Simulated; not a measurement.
# Ga2S3 (database structure): how the settings move a single-point run

Question: which choices in the input matter for Ga2S3 (database structure)?

Computed with an electronic-structure code (reference: DFT PBE, plane waves, PAW, scalar-relativistic, no spin polarisation, unless a step's input says otherwise).

**1. The starting structure**

The structure is monoclinic, space group Cc (No. 9). The conventional cell has a = 11.133 Å, b = 6.410 Å, c = 7.037 Å, α = 90.00°, β = 121.17°, γ = 90.00°. Ga (site symmetry 1) has 4 S at 2.20 to 2.33 Å as nearest neighbours. Ga (site symmetry 1) is surrounded by 4 S at 2.21 to 2.32 Å. S (site symmetry 1) is surrounded by 2 Ga at 2.20 to 2.21 Å. Around S (site symmetry 1) lie 3 Ga at 2.31 to 2.32 Å. Around S (site symmetry 1) lie 3 Ga at 2.31 to 2.33 Å.

As a file:

```
CELL_PARAMETERS angstrom
0.00000 6.40988 0.00000
5.56642 -3.20494 0.00000
3.64238 0.00000 -6.02140
ATOMIC_POSITIONS crystal
Ga 0.44447 0.08426 0.87488
Ga 0.63979 0.08426 0.37488
Ga 0.13232 0.40052 0.88441
Ga 0.26820 0.40052 0.38441
S 0.08110 0.99000 0.01620
S 0.90890 0.99000 0.51620
S 0.24530 0.67560 0.50010
S 0.43030 0.67560 0.00010
S 0.75810 0.34820 0.99160
S 0.59010 0.34820 0.49160
```

**2. Baseline**

Input file input.yaml:

```yaml
crystal:
  lattice:
    - [0.0, 6.409882, 0.0]
    - [5.566423, -3.204941, 0.0]
    - [3.642376, 0.0, -6.0214]
  atoms:
    - { symbol: Ga, position: [0.44447, 0.08426, 0.87488] }
    - { symbol: Ga, position: [0.63979, 0.08426, 0.37488] }
    - { symbol: Ga, position: [0.13232, 0.40052, 0.88441] }
    - { symbol: Ga, position: [0.2682, 0.40052, 0.38441] }
    - { symbol: S, position: [0.0811, 0.99, 0.0162] }
    - { symbol: S, position: [0.9089, 0.99, 0.5162] }
    - { symbol: S, position: [0.2453, 0.6756, 0.5001] }
    - { symbol: S, position: [0.4303, 0.6756, 0.0001] }
    - { symbol: S, position: [0.7581, 0.3482, 0.9916] }
    - { symbol: S, position: [0.5901, 0.3482, 0.4916] }
  symmetry: { tolerance: 0.0003 }
kpoints:
  mp_grid: { grid: [4, 4, 3], shift: [0, 0, 0] }
magnetization:
  spin_polarized: false
scf:
  occupations: { method: fermi_dirac }
hamiltonian:
  pseudopotentials: { kind: paw }
  xc: pbe
basis:
  ecutwfc: 420
output:
  forces: true
  stress: true
  eigenvalues: true
```

The run is started by

```console
> dft run input.yaml --threads 1 --pin off --max-ram 2560MiB --backend cpu --events-out ev --progress --plain --runs-dir out
```

**3. Changed: mp_grid.grid [5, 5, 4]**

Edit input.yaml of step 2 so:

```diff
@@ -18,3 +18,3 @@
 kpoints:
-  mp_grid: { grid: [4, 4, 3], shift: [0, 0, 0] }
+  mp_grid: { grid: [5, 5, 4], shift: [0, 0, 0] }
 magnetization:
```

**4. Variant: preconditioner kerker**

Edit input.yaml of step 2 so:

```diff
@@ -23,2 +23,3 @@
   occupations: { method: fermi_dirac }
+  mixing: { preconditioner: kerker }
 hamiltonian:
```

**5. The same system, input altered**

Edit input.yaml of step 2 so:

```diff
@@ -18,3 +18,3 @@
 kpoints:
-  mp_grid: { grid: [4, 4, 3], shift: [0, 0, 0] }
+  mp_grid: { grid: [1, 1, 1], shift: [0, 0, 0] }
 magnetization:
@@ -32 +32,5 @@
   eigenvalues: true
+  write_density: true
+  write_potential: true
+  elf: true
+  volumetric_format: npy
```

**7. Variant: mp_grid.grid [6, 6, 4]**

Edit input.yaml of step 2 so:

```diff
@@ -18,3 +18,3 @@
 kpoints:
-  mp_grid: { grid: [4, 4, 3], shift: [0, 0, 0] }
+  mp_grid: { grid: [6, 6, 4], shift: [0, 0, 0] }
 magnetization:
```

(Steps that only read results are left out.)

Before running it: what results should come out? Wanted: for each run, ending; energy change; pressure; gap; force.

**Answer**, as computed:

```
                      run     ending    energy change  pressure (GPa)  gap (eV)  force (eV/Å)  cycles   time
                reference  converged                0             3.0      1.85          0.24       7  7.2 s
1: mp_grid.grid [5, 5, 4]  converged    -0.1 meV/atom             3.0      1.85          0.25       7   14 s
 2: preconditioner kerker  converged     0.0 meV/atom             3.0      1.85          0.24       8  7.6 s
3: mp_grid.grid [1, 1, 1]  converged  +244.7 meV/atom             4.9      1.78          0.47       8    1 s
4: mp_grid.grid [6, 6, 4]  converged    -0.2 meV/atom             3.0      1.85          0.25       7   20 s
```

Times don't compare one to one where runs were asked for different outputs or read a saved state (see the inputs); cycles may leave out searches for a lower state.

Residual by cycle in the longest SCF loop of each run; runs are numbered as in the table. The quantity is the density residual dr2, in eV.

```
cycle  reference    run 1   run 2    run 3    run 4
    1     0.0013  0.00131  0.0013    0.144  0.00131
    2     4.9e-4   5.0e-4  6.8e-4    0.026   5.0e-4
    3     7.3e-5   7.1e-5  6.0e-5  0.00207   7.2e-5
    4     1.1e-5   1.1e-5  2.1e-5   4.6e-4   1.1e-5
    5     1.4e-6   1.5e-6  7.4e-6   5.2e-5   1.5e-6
    6     1.7e-7   1.7e-7  1.6e-6   2.9e-6   1.7e-7
    7     2.2e-8   2.1e-8  1.3e-7   2.5e-7   2.1e-8
    8          -        -  8.6e-9   1.7e-8        -
```

Of the converged runs whose energies compare with the reference's, «mp_grid.grid [1, 1, 1]» moves the energy most (+244.7 meV/atom) and «preconditioner kerker» least (0.0 meV/atom).

**Sources of the measured values.**

Q: What are the cell dimensions?
A: Ga₂S₃ recovered from a slowly cooled 2NaCl–Ga₂S₃ melt by dissolving the salt in water has a monoclinic angle β of 121.189(3)° at room temperature, with axes of 11.1269(7) Å (a), 6.4121(4) Å (b) and 7.0378(4) Å (c), from a LeBail fit to powder X-ray data [2]. Rietveld refinement of ground, melt-grown material gives a = 11.1172 Å [1]. The two values of a differ by about 0.01 Å, more than the fit uncertainty given in [2]. Thermal expansion and zero-point motion make the room-temperature cell slightly larger than a static one.

Q: What are the heat capacity and entropy?
A: At 298.15 K and 0.1 MPa, calorimetry on the melt-grown powder gives Cp = 112.6 ± 1.1 J/(K mol) per formula unit, and the entropy derived from the heat capacities is 142.8 ± 1.4 J/(K mol) [1]. Both uncertainties are expanded ones (k = 2) [1].

Q: Where are the main Raman peaks?
A: The strongest lies at 237 cm⁻¹ in a room-temperature spectrum of crystalline α-Ga₂S₃ excited at 785 nm [3], and at 235 cm⁻¹ in powder excited at 532 nm, where it is assigned to an A₁ mode [1]. An earlier value, quoted in [3], is 233 cm⁻¹. The crystal has a further peak at 390 cm⁻¹ [3].

Q: What is known of the band edges?
A: A spin-coated thiolate precursor annealed at 400 °C on glass gives a film with an optical gap of 3.26 eV, read from the absorption onset [4]. Photoemission from a film on gold puts the valence band edge 7.4 eV below vacuum [4]. Comparison with the Cc crystal assumes that the films share its structure. Electron–hole attraction and lattice vibrations both lower the onset relative to a static quasiparticle gap.

Sources

[1] "Heat Capacity of Indium or Gallium Sesqui-Chalcogenides" (2024, doi:10.3390/ma17020361)
[2] "Rigidity‐Driven Structural Isomers in the NaCl–Ga2S3 System: Implications for Energy Storage" (2024, doi:10.1002/smsc.202400371)
[3] "Local motifs in GeS$_2$-Ga$_2$S$_3$ glasses" (2016, arXiv:1602.07606)
[4] "Clean thermal decomposition of tertiary-alkyl metal thiolates to metal sulfides: environmentally-benign, non-polar inks for solution-processed chalcopyrite solar cells" (2016, doi:10.1038/srep36608)

Cost: 5 timed runs behind this (inputs of 10 atoms) took 1 to 20 s of wall time each (median 7.6 s), on one thread (processor not recorded). The program was a development build.
